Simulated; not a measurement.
# Rb3Bi under changes of volume

One of the cells (45.817 Å³/atom); the others are scaled copies at fixed shape and fractional positions:

```xyz
4
Lattice="0.0000 4.5084 4.5084 4.5084 0.0000 4.5084 4.5084 4.5084 0.0000" Properties=species:S:1:pos:R:3 pbc="T T T"
Bi    0.0000    0.0000    0.0000
Rb    2.2542    2.2542    2.2542
Rb    4.5084    4.5084    4.5084
Rb    6.7625    6.7625    6.7625
```

The cell comes from a database or a generator and needn't be the stable form of this composition.

* Program: an electronic-structure code
* Functional: PBE
* Potentials or basis: built-in PAW
* Cutoff: 420 eV (not typed: the program's choice for these potentials)
* k mesh: 5 × 5 × 5
* Occupations: fermi-dirac, width 0.05 eV
* Spin: no spin polarisation

```tsv
volume (Å³/atom)	energy over the lowest point (meV/atom)	pressure (GPa)
43.068	17.03	1.3
43.984	10.73	1.0
44.901	6.03	0.7
45.817	2.75	0.5
46.733	0.78	0.2
47.650	0.00	0.0
48.566	?	?
```

**Question.** What does the run at 48.566 Å³/atom give?

**Answer.** Energy over the lowest point 0.30 meV/atom; pressure -0.1 GPa.

Worked out: A Birch-Murnaghan fit of order 3 (a polynomial in V^(-2/3)) to the other rows has its minimum at 47.85 Å³/atom, just outside them, with B0 = V·E''(V) = 9.6 GPa and B' = 4.0. It gives 0.29 meV/atom at 48.566 Å³/atom, against the run's 0.30, and -dE/dV = -0.1 GPa, against -0.1.

Energies are extrapolated to zero smearing.

Run times: 7 timed runs behind this (PBE single point; inputs of 4 atoms) needed 1.1 to 1.5 s of wall time each (median 1.2 s), on 2 threads of Arm Neoverse V2. Launch command: `dft run input.yaml --threads 2 --pin off --max-ram 5120MiB --backend cpu --events-out ev --progress --plain --runs-dir out`. The hosts were shared, and the program was a development build.
